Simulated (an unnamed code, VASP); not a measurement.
# Sn32HO64 (interstitial H+ in rutile SnO2) in two plane-wave programs, part 2 of 2

Aim: how closely do two programs agree when they are given the same cell, functional and k mesh? Of the first pair: The structure shown is the start of the unnamed-code relaxation below; VASP solves that cell, so the two are compared at the walk's first step.

VASP 6.6.1 and the unnamed code.

So far. Step 3 (VASP: single point, LDA, start cell, pair 1): The run ends at a pressure of -0.32 GPa, with forces up to 4.8 eV/Å.

## (5) the unnamed code: relaxation, LDA

This run makes the geometry at which the two programs are then compared.

The structure compared here is the end of the unnamed-code relaxation.

This is the run of step 2 again, met here at its other cell.

## (6) VASP: single point, LDA, relaxed atoms in a fixed cell, pair 2

The same cell, functional (in two slightly different forms), mesh and smearing now go to VASP, with its own data sets.

Contents of INCAR:

```
SYSTEM = Sn32HO64
PREC = Accurate
ENCUT = 520
EDIFF = 1E-06
NELM = 120
ISMEAR = -1
SIGMA = 0.01
LREAL = Auto
ALGO = Normal
GGA = PW92
NELECT = 832
NBANDS = 488
LORBIT = 11
LWAVE = .FALSE.
LCHARG = .FALSE.
ISIF = 2
ISYM = 0
LASPH = .TRUE.
GGA_COMPAT = .FALSE.
EFERMI = MIDGAP
NCORE = 2
```

Contents of POSCAR:

```
Sn32HO64
1.0
    0.0000000000      9.4445581700      6.3809444500
    9.4445581700      0.0000000000      6.3809444500
    9.4445581700      9.4445581700      0.0000000000
Sn O H
32 64 1
Direct
    0.9983684691      0.9989730606      0.0014456634
    0.2511290281      0.2489696585      0.2509611810
    0.1248202872      0.1243519852      0.1253902655
    0.3750856057      0.3747536961      0.3749191297
[... 1 atom line left out ...]
    0.2510664158      0.2400943315      0.7551622491
[... 1 atom line left out ...]
    0.3789888514      0.3708549372      0.8790788929
    0.9994941202      0.4997888676      0.9987614498
    0.2498387846      0.7496856940      0.2486819190
[... 1 atom line left out ...]
    0.3751688558      0.8746054585      0.3745112754
    0.0001576529      0.5000082157      0.4983642182
    0.2500519074      0.7503208317      0.7482025485
    0.1142430024      0.6356281078      0.6211149017
[... 7 atom lines left out ...]
    0.6244542621      0.1254035217      0.6246605575
    0.8752598987      0.3746768482      0.8744426981
[... 1 atom line left out ...]
    0.7508959068      0.7515107542      0.2489281323
[... 2 atom lines left out ...]
    0.5098257526      0.4987918015      0.4964688635
[... 1 atom line left out ...]
    0.6255020769      0.6250519862      0.6247052326
[... 6 atom lines left out ...]
    0.2476528251      0.2513242479      0.0979354879
[... 3 atom lines left out ...]
    0.2539703665      0.2474542398      0.9025009092
    0.0297853907      0.2213787932      0.8764506203
    0.2740036794      0.4760788688      0.6478277699
[... 1 atom line left out ...]
    0.2474195829      0.2553989776      0.5978833439
    0.2204225560      0.0228580131      0.8762759943
    0.4695783968      0.2802755799      0.6227802957
    0.0051743617      0.4972518416      0.1498996416
    0.2525986923      0.7452673311      0.4033463977
[... 4 atom lines left out ...]
    0.2219937696      0.5278388159      0.3735446075
[... 1 atom line left out ...]
    0.0045122912      0.4973704617      0.6513441682
    0.2526472024      0.7447401926      0.9024196473
    0.0290922669      0.7207578089      0.8757958591
[... 1 atom line left out ...]
    0.9977129915      0.5044940778      0.8437760494
    0.2452408599      0.7522503689      0.5961255426
    0.2249340746      0.5248135262      0.8580385187
    0.4713999378      0.7775571021      0.6227261870
[... 7 atom lines left out ...]
    0.9722839277      0.2784302710      0.1218327261
[... 2 atom lines left out ...]
    0.5300198258      0.2198350283      0.8768287628
[... 1 atom line left out ...]
    0.4966713420      0.0022448806      0.8465063054
    0.7475875986      0.2531172307      0.5956157687
[... 3 atom lines left out ...]
    0.7514468699      0.7488360985      0.4029619967
    0.5284901339      0.7200884134      0.3777583023
[... 1 atom line left out ...]
    0.4943970172      0.5023363618      0.3509636112
[... 1 atom line left out ...]
    0.7270528395      0.5294360269      0.3697783903
[... 1 atom line left out ...]
    0.5024148466      0.4959478491      0.6540698220
[... 3 atom lines left out ...]
    0.4985564070      0.5021297192      0.8470885003
[... 2 atom lines left out ...]
    0.9661298514      0.7837226663      0.6224851600
    0.2634453181      0.4865017538      0.7233248312
```

Contents of KPOINTS:

```
Points of the shifted mesh
1
Reciprocal
 0.2500000000  0.2500000000  0.2500000000 1
```

The projector-augmented-wave data sets are Sn_d, O and H (LDA family, release 64).

Started as:

```sh
$ mpirun -np 8 vasp_std
```

Output:

```text
[banner, memory and clock lines left out]
running    8 mpi-ranks, on    1 nodes
[...]
[... a notice as in an earlier step ...]

 LDA part: xc-table for (Slater(with rela. corr.)+PW92), standard interpolation
 POSCAR, INCAR and KPOINTS ok, starting setup
[...]
entering main loop
       N       E                     dE             d eps       ncg     rms          rms(c)
DAV:   1     0.189651460181E+05    0.18965E+05   -0.30554E+05   976   0.274E+03
DAV:   2     0.399048210705E+04   -0.14975E+05   -0.14374E+05   976   0.861E+02
DAV:   3    -0.203656317200E+03   -0.41941E+04   -0.39801E+04  1016   0.353E+02
DAV:   4    -0.755479824666E+03   -0.55182E+03   -0.53808E+03  1128   0.135E+02
DAV:   5    -0.785435365106E+03   -0.29956E+02   -0.29505E+02  1152   0.305E+01BRMIX: very serious problems
 the old and the new charge density differ
 old charge density:   833.00000 new  832.00000
    0.623E+01
DAV:   6    -0.687650928005E+03    0.97784E+02   -0.36327E+02  1496   0.730E+01    0.230E+01
DAV:   7    -0.689336285304E+03   -0.16854E+01   -0.44384E+01  1064   0.991E+00    0.136E+01
DAV:   8    -0.688323097252E+03    0.10132E+01   -0.74569E+00  1352   0.762E+00    0.383E+00
DAV:   9    -0.687904217321E+03    0.41888E+00   -0.25498E+00  1376   0.582E+00    0.767E-01
[...]
DAV:  15    -0.687909597041E+03    0.10053E-05   -0.76477E-05  1336   0.295E-02    0.122E-02
DAV:  16    -0.687909596816E+03    0.22446E-06   -0.15608E-05  1208   0.132E-02    0.750E-03
DAV:  17    -0.687909597082E+03   -0.26601E-06   -0.30785E-06   696   0.515E-03
   1 F= -.68790960E+03 E0= -.68790960E+03  d E =0.000000E+00
```

Parts of OUTCAR (step 6):

```text
  FREE ENERGIE OF THE ION-ELECTRON SYSTEM (eV)
  ---------------------------------------------------
  free  energy   TOTEN  =      -687.9095970822 eV

  energy  without entropy=     -687.9095970822  energy(sigma->0) =     -687.90959708
```

The run ends at a pressure of -0.69 GPa, with forces up to 0.14 eV/Å.

## (7) Side by side

Compared:

```
              quantity  unnamed  VASP  difference
gap on the k mesh (eV)   1.712  1.742      -0.031
```

The largest component of a force difference here is 114 meV/Å. A gap on the mesh is an upper bound, since the band edges may lie between its points. The cell carries a charge of +1 e against a uniform background, so its pressure also hangs on how the neutralising background is counted, and in a defect's cell a gap may be the spacing between its levels.

## (8) Outcome

```
r.m.s. force difference (single point, LDA, start cell, pair 1)                    : 2.8 % of the r.m.s. force
r.m.s. force difference (single point, LDA, relaxed atoms in a fixed cell, pair 2) : 14 meV/Å
```

The r.m.s. force difference is 14 meV/Å (single point, LDA, relaxed atoms in a fixed cell, pair 2), beyond the 12 meV/Å picked in this series as the mark of a large difference. What causes the difference of the single point, LDA, relaxed atoms in a fixed cell, pair 2 pair stays open here. How closely two codes agree says nothing of how well the functional describes the real material.

[Lines on the potential files, build, host, timing and source positions are cut from VASP's logs without a mark.]

[Logs are printed without paths, hosts, clocks, repeated set-up lines and the standing remarks that a program may print on its own settings, such as how far it seeks lower states.]

[Hosts, paths, dates, database ids (printed as entryN), source tags and the programs' standing remarks are cut or masked in the printed files.]

[VASP runs that did not converge can be left out without a line of their own.]
